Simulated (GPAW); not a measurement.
# TbO2 (Fm-3m) in GPAW: a series of runs, part 2 of 2

GPAW 26.7.0. The steps go on from the part before.

## 3. Equation of state, r2SCAN, collinear spin, ferromagnetic start

The input, run.py:

```python
from ase.eos import EquationOfState
from ase.io import Trajectory, read
from ase.units import GPa
from gpaw import GPAW, PW

atoms = read('TbO2.cif')
atoms.set_initial_magnetic_moments([6.0, 0.0, 0.0])

traj = Trajectory('eos.traj', 'w')
volumes, energies = [], []
for x in [0.94, 0.96, 0.98, 1.0, 1.02, 1.04, 1.06]:
    a = atoms.copy()
    a.set_cell(atoms.cell * x**(1 / 3), scale_atoms=True)
    calc = GPAW(mode=PW(800),
                xc='MGGA_X_R2SCAN+MGGA_C_R2SCAN',
                kpts={'size': (6, 6, 6), 'gamma': True},
                occupations={'name': 'fermi-dirac', 'width': 0.05},
                nbands=31,
                convergence={'density': 1e-05, 'energy': 1e-05},
                maxiter=150,
                txt=f'eos-{x:.2f}.txt')
    a.calc = calc
    energies.append(a.get_potential_energy(force_consistent=True))
    volumes.append(a.get_volume())
    p = -a.get_stress()[:3].mean() / GPa
    calc.write(f'eos-{x:.2f}.gpw')
    traj.write(a)
    print(f'{x:.2f} {volumes[-1]:10.4f} A^3 {energies[-1]:14.6f} eV {p:9.3f} GPa', flush=True)

v0, e0, B = EquationOfState(volumes, energies, eos='birchmurnaghan').fit()
print(f'V0 = {v0:.4f} A^3, E0 = {e0:.6f} eV, B0 = {B / GPa:.2f} GPa')
```

The input, TbO2.cif:

```cif
data_TbO2
_cell_length_a 3.69109740
_cell_length_b 3.69109740
_cell_length_c 3.69109740
_cell_angle_alpha 60.00000000
_cell_angle_beta 60.00000000
_cell_angle_gamma 60.00000000
_space_group_name_H-M_alt 'P1'
_space_group_name_Hall 'P 1'
_space_group_IT_number 1
loop_
_space_group_symop_operation_xyz
'x,y,z'
loop_
_atom_site_label
_atom_site_type_symbol
_atom_site_symmetry_multiplicity
_atom_site_Wyckoff_symbol
_atom_site_fract_x
_atom_site_fract_y
_atom_site_fract_z
_atom_site_occupancy
Tb1 Tb 1 a 0.0000000000 0.0000000000 0.0000000000 1
O1 O 1 a 0.7500000000 0.7500000000 0.7500000000 1
O2 O 1 a 0.2500000000 0.2500000000 0.2500000000 1
```

Potentials or basis: GPAW PAW data sets (gpaw-data 1.2.1), pw.

Started as:

```
$ OMP_NUM_THREADS=1 python run.py
```

The program printed:

```text
__  _  _
 | _ |_)|_||  |
 |__||  | ||/\| - 26.7.0

Input parameters:
  mode=PW(ecut=800.0),
  convergence={'density': 1e-05, 'energy': 1e-05},
  kpts=MonkhorstPack(size=(6, 6, 6), gamma=True),
  maxiter=150,
  nbands=31,
  occupations=Occupations(name='fermi-dirac', width=0.05),
  xc=XC(name='MGGA_X_R2SCAN+MGGA_C_R2SCAN')

Diagonalizing LCAO Hamiltonian
Converting LCAO to pw mode

                      O

            O
       Tb

Atoms  # Å, Bohr magnetons
|   | symbol |        x |        y |        z |    initial magnetic moments |
|---|--------|----------|----------|----------|-----------------------------|
| 0 |     Tb | 0.000000 | 0.000000 | 0.000000 | ( 0.0000,  0.0000,  6.0000) |
| 1 |      O | 5.423622 | 3.131329 | 2.214184 | ( 0.0000,  0.0000,  0.0000) |
| 2 |      O | 1.807874 | 1.043776 | 0.738061 | ( 0.0000,  0.0000,  0.0000) |

Unit cell  # Å
| periodic |        x |        y |        z |  lengths |    angles |
|----------|----------|----------|----------|----------|-----------|
|      yes | 3.615748 | 0.000000 | 0.000000 | 3.615748 | 60.000000 |
|      yes | 1.807874 | 3.131329 | 0.000000 | 3.615748 | 60.000000 |
|      yes | 1.807874 | 1.043776 | 2.952246 | 3.615748 | 60.000000 |

Number of symmetries: 48
Symmetry operations  # r_c * U_cc + t_c -> r_c
|    | kind |            matrix            |
|----|------|------------------------------|
|  0 |  σ   |  1, 0, 0,  1, 0,-1,  1,-1, 0 |
|  1 |  C2  |  1, 0, 0,  1,-1, 0,  1, 0,-1 |
|  2 |  E   |  1, 0, 0,  0, 1, 0,  0, 0, 1 |
|  3 |  σ   |  1, 0, 0,  0, 0, 1,  0, 1, 0 |
|  4 |  C4  |  1, 0,-1,  1, 0, 0,  1,-1, 0 |
|  5 |  S6  |  1, 0,-1,  1,-1, 0,  1, 0, 0 |
|  6 |  σ   |  1, 0,-1,  0, 1,-1,  0, 0,-1 |
|  7 |  C3  |  1, 0,-1,  0, 0,-1,  0, 1,-1 |
|  8 |  S6  |  1,-1, 0,  1, 0, 0,  1, 0,-1 |
|  9 |  C4  |  1,-1, 0,  1, 0,-1,  1, 0, 0 |
| 10 |  C3  |  1,-1, 0,  0,-1, 1,  0,-1, 0 |
| 11 |  σ   |  1,-1, 0,  0,-1, 0,  0,-1, 1 |
| 12 |  σ   |  0, 1, 0,  1, 0, 0,  0, 0, 1 |
| 13 |  C4  |  0, 1, 0,  0, 1,-1, -1, 1, 0 |
| 14 |  C3  |  0, 1, 0,  0, 0, 1,  1, 0, 0 |
| 15 |  S6  |  0, 1, 0, -1, 1, 0,  0, 1,-1 |
| 16 |  C2  |  0, 1,-1,  1, 0,-1,  0, 0,-1 |
| 17 |  σ   |  0, 1,-1,  0, 1, 0, -1, 1, 0 |
| 18 |  S4  |  0, 1,-1,  0, 0,-1,  1, 0,-1 |
| 19 |  C4  |  0, 1,-1, -1, 1, 0,  0, 1, 0 |
| 20 |  C3  |  0, 0, 1,  1, 0, 0,  0, 1, 0 |
| 21 |  σ   |  0, 0, 1,  0, 1, 0,  1, 0, 0 |
[... 162 lines left out ...]
|---------|-|-------------|-------|-------|---------|
|iter:   1| |  -56.636417 | -0.17 |       |  +5.8265|
|iter:   2| |  -44.190912 | -1.49 | -0.74 |  +5.8851|
|iter:   3| |  -44.780985 | -0.44 | -0.77 |  +6.5715|
|iter:   4| |  -44.282394 | -1.17 | -0.69 |  +6.2310|
|iter:   5| |  -43.364918 | -1.89 | -1.06 |  +6.3722|
|iter:   6| |  -42.936236 | -1.77 | -1.18 |  +6.7110|
|iter:   7| |  -42.975457 | -3.21 | -1.69 |  +6.9528|
|iter:   8| |  -42.978631 | -2.92 | -1.75 |  +7.0571|
|iter:   9| |  -42.966143 | -3.65 | -1.85 |  +6.9995|
|iter:  10| |  -42.966252 | -4.82 | -2.62 |  +6.9982|
|iter:  11| |  -42.966356c| -4.97 | -3.17 |  +7.0032|
|iter:  12| |  -42.966354c| -6.63 | -3.51 |  +7.0003|
|iter:  13| |  -42.966354c| -7.72c| -4.25 |  +6.9997|
|iter:  14| |  -42.966354c| -8.19c| -5.09c|  +6.9998|

Converged in 14 steps
Energy contributions relative to reference atoms: (reference = -322696.951219)

Energy contributions:
  Kinetic:         -95.665609
  Coulomb:          84.129244
  Zero:              2.985348
  External:          0.000000
  Xc:              -34.415308
  Entropy:          -0.000060
  Spinorbit:         0.000000
  ----------------------------
  Free energy:     -42.966385
  Extrapolated:    -42.966354

dipole moment: (-40.322221, -23.280045, -16.461478)  # |e|*Ang

Total magnetic moment: (0.000000, 0.000000, 6.999823)

Local magnetic moments
|        x |        y |        z |
|----------|----------|----------|
| 0.000000 | 0.000000 | 6.374306 |  # Tb   0
| 0.000000 | 0.000000 | 0.189455 |  # O    1
| 0.000000 | 0.000000 | 0.189455 |  # O    2

Fermi level: 9.489
Eigenvalues  # (at kpt = [0.000, 0.000, 0.000])
| band index |      eig [eV] | occ [0-1] |      eig [eV] | occ [0-1] |
|------------|---------------|-----------|---------------|-----------|
|          0 |       -37.873 |     1.000 |       -34.468 |     1.000 |
|        ... |               |           |               |           |
|          8 |         3.023 |     1.000 |         4.554 |     1.000 |
|          9 |         3.144 |     1.000 |         8.309 |     1.000 |
|         10 |         3.144 |     1.000 |         8.310 |     1.000 |
|         11 |         3.144 |     1.000 |         8.311 |     1.000 |
|         12 |         3.436 |     1.000 |        10.088 |     0.000 |
|         13 |         4.037 |     1.000 |        10.092 |     0.000 |
|         14 |         4.037 |     1.000 |        10.093 |     0.000 |
|         15 |         4.037 |     1.000 |        10.408 |     0.000 |
|         16 |         8.755 |     1.000 |        11.067 |     0.000 |
|         17 |         8.755 |     1.000 |        11.068 |     0.000 |
|         18 |         8.755 |     1.000 |        11.071 |     0.000 |
|         19 |        15.152 |     0.000 |        15.955 |     0.000 |
|         20 |        15.153 |     0.000 |        15.955 |     0.000 |
|         21 |        16.637 |     0.000 |        17.056 |     0.000 |
|         22 |        22.084 |     0.000 |        23.423 |     0.000 |
|        ... |               |           |               |           |
|         30 |        36.727 |     0.000 |        37.566 |     0.000 |

Gap: 0.716 eV
Transition (v -> c):
  (s=0, k=12, n=18, [0.50, 0.50, 0.00]) -> (s=1, k=12, n=12, [0.50, 0.50, 0.00])
No difference between direct/indirect transitions

Stress tensor  # eV/Ang^3
|         x |         y |         z |
|-----------|-----------|-----------|
| -0.149857 |  0.000000 |  0.000000 |
|  0.000000 | -0.149857 |  0.000000 |
|  0.000000 |  0.000000 | -0.149857 |

# Writing to eos-0.94.gpw (mode='')
```

stdout:

```text
0.94    33.4256 A^3     -42.966385 eV    24.010 GPa
0.96    34.1368 A^3     -43.060468 eV    18.010 GPa
0.98    34.8480 A^3     -43.129186 eV    12.616 GPa
1.00    35.5592 A^3     -43.175129 eV     7.760 GPa
1.02    36.2703 A^3     -43.200580 eV     3.402 GPa
1.04    36.9815 A^3     -43.207844 eV    -0.513 GPa
1.06    37.6927 A^3     -43.198400 eV    -4.033 GPa
V0 = 36.9214 A^3, E0 = -43.207841 eV, B0 = 194.62 GPa
```

It took 38 min on 1 thread of Arm Neoverse N1, shared host; peak memory 5.1 GiB.

What came out:

```yaml
Equilibrium_volume: "12.31 Å³/atom (rough: see the caveat)"
Bulk_modulus: 195 GPa (rough)
```

Energy against volume, from the lowest point:
```csv
volume (Å³/atom),energy (meV/atom)
11.142,80.49
11.379,49.13
11.616,26.22
11.853,10.91
12.090,2.42
12.327,0.00
12.564,3.15
```

Caveat: one-centre terms of the f shell are cut off; the magnetic or orbital state may not be the lowest; the PAW data sets were made with another functional, which shifts forces and pressure a little; spin-orbit coupling is left out, which moves the levels of the heavy elements; without U or exact exchange the f levels are misplaced, which can shift volumes.

## 4. Band structure, mBEEF, collinear spin, ferromagnetic start, spin-orbit coupling

The input, run.py:

```python
import numpy as np
from ase.dft.bandgap import bandgap
from ase.io import read, write
from ase.units import GPa
from gpaw import GPAW, PW
from gpaw.spinorbit import soc_eigenstates

atoms = read('TbO2.cif')
atoms.set_initial_magnetic_moments([6.0, 0.0, 0.0])

calc = GPAW(mode=PW(800),
            xc='mBEEF',
            kpts={'size': (6, 6, 6), 'gamma': True},
            occupations={'name': 'fermi-dirac', 'width': 0.05},
            nbands=31,
            convergence={'density': 1e-05, 'energy': 1e-05},
            maxiter=150,
            txt='gpaw.txt')
atoms.calc = calc
energy = atoms.get_potential_energy()
forces = atoms.get_forces()
stress = atoms.get_stress()
calc.write('gs.gpw')
write('result.traj', atoms)
print(f'Energy: {energy:.6f} eV')
print('Forces (eV/A):')
print(forces.round(4))
print('Stress (GPa):', (stress / GPa).round(3))
print('Moments:', calc.get_magnetic_moments().round(3))
print('Fermi level:', round(calc.get_fermi_level(), 4), 'eV')
print(f'Gap: {bandgap(calc)[0]:.4f} eV, direct: {bandgap(calc, direct=True)[0]:.4f} eV')

path = atoms.cell.bandpath('GXWKGLUWLK,UX', npoints=80, eps=1e-4)
bs_calc = calc.fixed_density(kpts=path, symmetry='off', nbands=44,
                             convergence={'bands': 'CBM+6.0', 'eigenstates': 1e-6}, txt='bands.txt')
bs = bs_calc.band_structure()
bs.write('bs.json')
print(f'Gap on the path: {bandgap(bs_calc)[0]:.4f} eV')

soc = soc_eigenstates(bs_calc, theta=90, phi=45, ignore_xc_potential=True)
np.savetxt('soc_bands.dat', soc.eigenvalues(), fmt='%.4f')
mesh = soc_eigenstates('gs.gpw', theta=90, phi=45, ignore_xc_potential=True)
np.savetxt('soc_mesh.dat', mesh.eigenvalues(), fmt='%.4f')
print('Fermi level with spin-orbit coupling:', round(mesh.fermi_level, 4), 'eV')
```

TbO2.cif is that of step 3.

Started as:

```
$ OMP_NUM_THREADS=1 python run.py
```

It took 13 min on 1 thread of Arm Neoverse N1, shared host; peak memory 1.4 GiB.

Results (log left out):

| Property | Result |
| --- | --- |
| Free energy | -255.8176 eV |
| Pressure | 8.8 GPa |
| Band gap on the k mesh | 0.39 eV, direct |
| Band gap along the path | 0.42 eV, indirect (least direct gap 0.45 eV) |
| Net moment | 7.00 μB per cell |
| Site moments | Tb +6.27; O +0.22 μB |

Levels at the corners of the path, in eV from the valence-band top:
```csv
point,band 28,band 29,band 30,band 31,band 32,band 33,band 34,band 35
Γ,-0.68,-0.40,-0.36,-0.34,0.57,0.67,0.79,1.08
X,-0.63,-0.58,-0.57,0.00,0.45,0.61,0.69,0.82
W,-1.19,-0.72,-0.43,-0.18,0.44,0.64,0.75,0.86
K,-0.99,-0.77,-0.26,-0.26,0.42,0.65,0.78,0.89
Γ,-0.68,-0.40,-0.36,-0.34,0.57,0.67,0.79,1.08
L,-1.24,-1.15,-1.03,-1.02,0.47,0.60,0.75,0.84
U,-0.99,-0.77,-0.27,-0.26,0.50,0.67,0.70,0.86
W,-1.19,-0.72,-0.43,-0.18,0.44,0.64,0.75,0.86
L,-1.24,-1.15,-1.03,-1.02,0.47,0.60,0.75,0.84
K,-0.99,-0.77,-0.26,-0.26,0.42,0.65,0.78,0.89
U,-0.99,-0.77,-0.27,-0.26,0.50,0.67,0.70,0.86
X,-0.63,-0.58,-0.57,0.00,0.45,0.61,0.69,0.82
```

Caveat: one-centre terms of the f shell are cut off; the magnetic or orbital state may not be the lowest; spin-orbit coupling was added after a scalar SCF, so levels and gaps hold it while energy, forces, pressure and moments don't; this program's spin-orbit splittings come out too wide for heavy elements; the PAW data sets were made with another functional, which shifts forces and pressure a little; without U or exact exchange the f levels are misplaced, which can shift volumes. The state reached can hang on the start; a lower one may exist.

## 5. How close it comes

Step 4. Measured gap of TbO2: 2 eV (optical; powder; “Strengths of covalent bonds in LnO2 determined from O K-edge XANES spectra using a Hubbard model”, 2023, pmc:10646950). This calculation gives 0.39 eV (-1.61 eV). So large a miss can be the level of theory's own, or it may mean another phase, state or a wrong row. The value is that of mBEEF on a finite k mesh, which can miss the band edges, without temperature or zero-point motion. The run's magnetic order (collinear spin, ferromagnetic start, spin-orbit coupling) needn't be the measured crystal's.
